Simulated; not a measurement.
## TaNO (P2_1/c): zone-centre phonons and dielectric response

Perturbation theory with PBEsol in a plane-wave code on the PBEsol cell, ground state and force constants on a 4×4×4 mesh. (Simulation; spin polarisation is off.)

Space group P2_1/c (No. 14), monoclinic; a = 4.953 Å, b = 5.023 Å, c = 5.172 Å, β = 99.8° in the conventional setting, 10.57 Å³ an atom. Ta has 3 O at 2.01–2.15 Å and 4 N at 2.05–2.15 Å; N has 4 Ta at 2.05–2.15 Å; O has 3 Ta at 2.01–2.15 Å.

```yaml
crystal:
  lattice:
    - [4.95302, 0.00000, -0.01229]
    - [0.00000, 5.02311, 0.00000]
    - [-0.87081, 0.00000, 5.09855]
  atoms:
    - { symbol: Ta, position: [0.29417, 0.45376, 0.71554] }
    - { symbol: Ta, position: [0.70583, 0.95376, 0.78446] }
    - { symbol: Ta, position: [0.70583, 0.54624, 0.28446] }
    - { symbol: Ta, position: [0.29417, 0.04624, 0.21554] }
    - { symbol: N, position: [0.44126, 0.74400, 0.98050] }
    - { symbol: N, position: [0.55874, 0.24400, 0.51950] }
    - { symbol: N, position: [0.55874, 0.25600, 0.01950] }
    - { symbol: N, position: [0.44126, 0.75600, 0.48050] }
    - { symbol: O, position: [0.06261, 0.32677, 0.34634] }
    - { symbol: O, position: [0.93739, 0.82677, 0.15366] }
    - { symbol: O, position: [0.93739, 0.67323, 0.65366] }
    - { symbol: O, position: [0.06261, 0.17323, 0.84634] }
```

Optical modes without the longitudinal term:
```json
{"ω (cm⁻¹)": "131", "degeneracy": "1", "IR intensity, summed over the level ((D/Å)²/amu)": "0.00"}
{"ω (cm⁻¹)": "144", "degeneracy": "1", "IR intensity, summed over the level ((D/Å)²/amu)": "0.00"}
{"ω (cm⁻¹)": "144", "degeneracy": "1", "IR intensity, summed over the level ((D/Å)²/amu)": "0.00"}
{"ω (cm⁻¹)": "161", "degeneracy": "1", "IR intensity, summed over the level ((D/Å)²/amu)": "0.02"}
{"ω (cm⁻¹)": "174", "degeneracy": "1", "IR intensity, summed over the level ((D/Å)²/amu)": "0.00"}
{"ω (cm⁻¹)": "186", "degeneracy": "1", "IR intensity, summed over the level ((D/Å)²/amu)": "0.00"}
{"ω (cm⁻¹)": "193", "degeneracy": "1", "IR intensity, summed over the level ((D/Å)²/amu)": "3.51"}
{"ω (cm⁻¹)": "253", "degeneracy": "1", "IR intensity, summed over the level ((D/Å)²/amu)": "0.00"}
{"ω (cm⁻¹)": "258", "degeneracy": "1", "IR intensity, summed over the level ((D/Å)²/amu)": "17.21"}
{"ω (cm⁻¹)": "258", "degeneracy": "1", "IR intensity, summed over the level ((D/Å)²/amu)": "0.00"}
{"ω (cm⁻¹)": "266", "degeneracy": "1", "IR intensity, summed over the level ((D/Å)²/amu)": "32.44"}
{"ω (cm⁻¹)": "269", "degeneracy": "1", "IR intensity, summed over the level ((D/Å)²/amu)": "3.10"}
{"ω (cm⁻¹)": "363", "degeneracy": "1", "IR intensity, summed over the level ((D/Å)²/amu)": "0.00"}
{"ω (cm⁻¹)": "376", "degeneracy": "1", "IR intensity, summed over the level ((D/Å)²/amu)": "69.08"}
{"ω (cm⁻¹)": "414", "degeneracy": "1", "IR intensity, summed over the level ((D/Å)²/amu)": "0.00"}
{"ω (cm⁻¹)": "425", "degeneracy": "1", "IR intensity, summed over the level ((D/Å)²/amu)": "31.01"}
{"ω (cm⁻¹)": "429", "degeneracy": "1", "IR intensity, summed over the level ((D/Å)²/amu)": "0.00"}
{"ω (cm⁻¹)": "430", "degeneracy": "1", "IR intensity, summed over the level ((D/Å)²/amu)": "117.58"}
{"ω (cm⁻¹)": "445", "degeneracy": "1", "IR intensity, summed over the level ((D/Å)²/amu)": "43.30"}
{"ω (cm⁻¹)": "488", "degeneracy": "1", "IR intensity, summed over the level ((D/Å)²/amu)": "99.22"}
{"ω (cm⁻¹)": "497", "degeneracy": "1", "IR intensity, summed over the level ((D/Å)²/amu)": "0.00"}
{"ω (cm⁻¹)": "499", "degeneracy": "1", "IR intensity, summed over the level ((D/Å)²/amu)": "0.00"}
{"ω (cm⁻¹)": "505", "degeneracy": "1", "IR intensity, summed over the level ((D/Å)²/amu)": "8.90"}
{"ω (cm⁻¹)": "511", "degeneracy": "1", "IR intensity, summed over the level ((D/Å)²/amu)": "0.00"}
{"ω (cm⁻¹)": "548", "degeneracy": "1", "IR intensity, summed over the level ((D/Å)²/amu)": "71.62"}
{"ω (cm⁻¹)": "616", "degeneracy": "1", "IR intensity, summed over the level ((D/Å)²/amu)": "1.90"}
{"ω (cm⁻¹)": "647", "degeneracy": "1", "IR intensity, summed over the level ((D/Å)²/amu)": "0.00"}
{"ω (cm⁻¹)": "678", "degeneracy": "1", "IR intensity, summed over the level ((D/Å)²/amu)": "0.00"}
{"ω (cm⁻¹)": "728", "degeneracy": "1", "IR intensity, summed over the level ((D/Å)²/amu)": "0.00"}
{"ω (cm⁻¹)": "747", "degeneracy": "1", "IR intensity, summed over the level ((D/Å)²/amu)": "0.00"}
{"ω (cm⁻¹)": "753", "degeneracy": "1", "IR intensity, summed over the level ((D/Å)²/amu)": "7.66"}
{"ω (cm⁻¹)": "814", "degeneracy": "1", "IR intensity, summed over the level ((D/Å)²/amu)": "4.31"}
{"ω (cm⁻¹)": "828", "degeneracy": "1", "IR intensity, summed over the level ((D/Å)²/amu)": "0.00"}
```

The zone-centre optical frequencies run from 131 to 828 cm⁻¹, none imaginary (the rest of the zone wasn't tested). The long-range field leaves the highest mode where it is. By the program's warning the force constants, and with them frequencies and ε⁰, aren't converged on this mesh. Of the real levels 15 are infrared active, the strongest at 430 cm⁻¹.

ε∞: a tensor with principal values 7.93, 8.88, 9.84. With the ions relaxed, ε⁰ is a tensor with principal values 20.2, 24.1, 34.3. Born charges, averaged over directions: Ta +6.40, N -3.49, O -2.91 e. The program notes that the ground state's band table doesn't vouch for all the bands that the response reads.

For comparison, on the r2SCAN cell the mean ε∞ is 7.90 with r2SCAN (ground state on 4×4×4; least gap 2.34 eV in its run on 6×6×6 and the special points).

No spin-orbit coupling is included; it can move band edges with weight on the heavy atoms by tenths of an eV.

Time and hardware: 7 timed runs behind this took 9.2 to 72 s of wall time each (median 38 s), on one NVIDIA H100 GPU, with 2 threads of AMD EPYC 7R13 (Zen 3). Among them: PBE band structure (12 atoms), 9.2 s; r2SCAN single point (12 atoms), 11 s; PBEsol relaxation (12 atoms), 18 s; r2SCAN relaxation (12 atoms), 38 s; PBE relaxation (12 atoms), 40 s; PBEsol phonon run, 50 s. The times give a sense of scale, and aren't a controlled comparison. The hosts were shared with other jobs. The program was a development build.
